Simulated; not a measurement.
All numbers below come from DFT PBE, scalar-relativistic, plane waves, PAW. All cells share a 420 eV cutoff and Γ-centred k meshes spaced at most 0.3 Å⁻¹ (0.19 for metals, 2π included).

These are static lattice energies at zero pressure. Only the structures computed here compete, so a lower one can exist. The k mesh leaves about 4 meV/atom of noise in metals. No run is spin-polarised.

36 distinct structures were compared, and only named types are asked about.

**Question.** Which is lower for B, the alpha-boron or the alpha-gallium structure, and by how much?

**Answer.** The alpha-boron structure, by 273 meV/atom. It takes 7.2 Å³/atom against 6.4.

Run times: 47 of the runs behind this (PBE cell relaxation) needed 6.3 s to 13 min of wall time each (median 59 s), on 1 to 2 threads (processor not recorded). The program was a development build.
